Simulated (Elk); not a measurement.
Semilocal against TB-mBJ bands of InP (F-43m)

```
In P
1.0
     0.00000    2.93050    2.93050
     2.93050    0.00000    2.93050
     2.93050    2.93050    0.00000
In P
1 1
Direct
  0.00000 0.00000 0.00000
  0.75000 0.75000 0.75000
```

The conventional cell has a = 5.861 Å, b = 5.861 Å, c = 5.861 Å, α = 90.00°, β = 90.00°, γ = 90.00°. Around In (atom 1) lie 4 P at 2.54 Å. P (atom 2) is surrounded by 4 In at 2.54 Å.

Unless marked otherwise, the numbers come from PBEsol, all-electron APW+lo in Elk 11.2.3 with local patches, scalar-relativistic. k mesh 8×8×8, Fermi-Dirac smearing of 0.027 eV, RKmax 7.5. Cell and positions are as listed in the database, not relaxed.

Q: The PBEsol gap on a 16×16×16 mesh is 0.604 eV. What does the TB-mBJ potential give (16×16×16 mesh)?

A: 1.707 eV with c = 1.219; the least direct gap is 1.707 eV.

Q: How do the optical peaks compare (independent particles; heights depend on the line widths given, and the highest peak can be another feature in each run)?

A: PBEsol:

```json
{"Window top": "20 eV", "Line width": "0.1905 eV", "Further gaussian width": "0.3 eV", "Highest loss peak energy x": "14.23 eV", "Highest loss peak height x": "3.769", "Highest eps2 peak energy x": "4.23 eV", "Highest eps2 peak height x": "17.52"}
```

TB-mBJ:

```
Window top                            : 20 eV
Line width                            : 0.1361 eV
Further gaussian width                : 0.3 eV
Highest loss peak energy x            : 14.66 eV
Highest loss peak height x            : 4.169
Highest eps2 peak energy x            : 4.823 eV
Highest eps2 peak height x            : 16.25
Refractive index at 1 eV, x-polarised : 2.949
```

Q: On TB-mBJ bands, with local fields and a 10×10×10 mesh, what does TDDFT give with the bootstrap kernel?

A: 

- Window top: 20 eV
- Line width: 0.1361 eV
- Further gaussian width: 0.3 eV
- Highest loss peak energy x: 14.58 eV
- Highest loss peak height x: 2.45
- Highest eps2 peak energy x: 4.649 eV
- Highest eps2 peak height x: 13.2
- Refractive index at 1 eV, x-polarised: 2.936

Q: How do the TB-mBJ gap and conduction levels move with ln V (eV, read on the k mesh of the ground-state run, against the valence maximum; volume scaled by ±2 % with shape and fractional positions held)?

A: 

```
Gap slope      : -5.536 eV
TB-mBJ c slope : -0.05317
```

| name | level slope (eV) |
| --- | --- |
| Gamma | -5.53 |
| L | -2.35 |
| K | 0.58 |
| X | 1.84 |
| W | 0.11 |

Q: And with spin-orbit coupling (10×10×10 mesh, c = 1.218)?

A: The gap on the mesh becomes 1.679 eV (second variation, which gives heavy p splittings somewhat low).

Limits of these numbers: no spin-orbit coupling on heavy atoms; an audit marked the listed cell as up to 0.3 per cent off later refinements; TB-mBJ has no energy functional, levels alone carry meaning; semilocal gaps are low, and what follows the gap (onsets, screening, light masses) shifts with it; filled d bands lie too high at this level, so their transitions start too early; this read-out of Elk was held against a second program or published values on a few crystals only; spectra summed at the mesh points alone; narrow gap on a mesh point, low-energy response too large; local fields cut at few waves; the program warns of few empty states or of its linearisation energies.

Timing: 9 timed runs behind this (inputs of 2 atoms) took 12 s to 8.8 min of wall time each (median 49 s), on one thread of Arm Neoverse V1. Launch command: `OMP_NUM_THREADS=1 elk`. The hosts were shared with other jobs, which can slow a run.
